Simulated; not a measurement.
The system is LaC2.

```
La C
1.0
    -1.96700    1.96700    3.28600
     1.96700   -1.96700    3.28600
     1.96700    1.96700   -3.28600
La C
1 2
Direct
  0.00000 0.00000 0.00000
  0.59700 0.59700 0.00000
  0.40300 0.40300 0.00000
```

Base run:

| Item | Value |
| --- | --- |
| Program | unnamed code |
| Functional | LDA |
| Potentials or basis | built-in PAW |
| Cutoff | 420 eV (not typed: the program's choice for these potentials) |
| k mesh | 10 × 10 × 10 |
| Occupations | fermi-dirac, width 0.05 eV |
| Spin | no spin polarisation |

Its results: band gap on the k mesh none (metal or under the smearing width); pressure -3.8 GPa; largest force 0.778 eV/Å.

**Question.** The run is repeated on the same cell with these changes: functional from LDA to PBE. What comes out?

**Answer.** Band gap on the k mesh none (metal or under the smearing width); pressure 2.2 GPa; largest force 1.256 eV/Å.

PBE binds less tightly than LDA, so the same cell stands under more pressure.

Caveats: spin-orbit coupling is left out, which moves the levels of the heavy elements; the PAW data sets come from PBE, with cores solved anew for the run's functional, which leaves a small shift of forces and pressure (some runs); forces of over 1 eV/Å show positions far from the minimum, so gaps and moduli don't describe the material at rest (some runs).

Wall times with 3 atoms in the input: PBE band structure, 2.2 s; LDA band structure, 2.4 s. They ran on 2 threads of Intel Xeon 6975P-C (Granite Rapids). Launch command: `dft run input.yaml --threads 2 --pin off --max-ram 5632MiB --backend cpu --events-out ev --progress --plain --runs-dir out`. Each time covers all that its run computed. The hosts were shared, and the program was a development build.
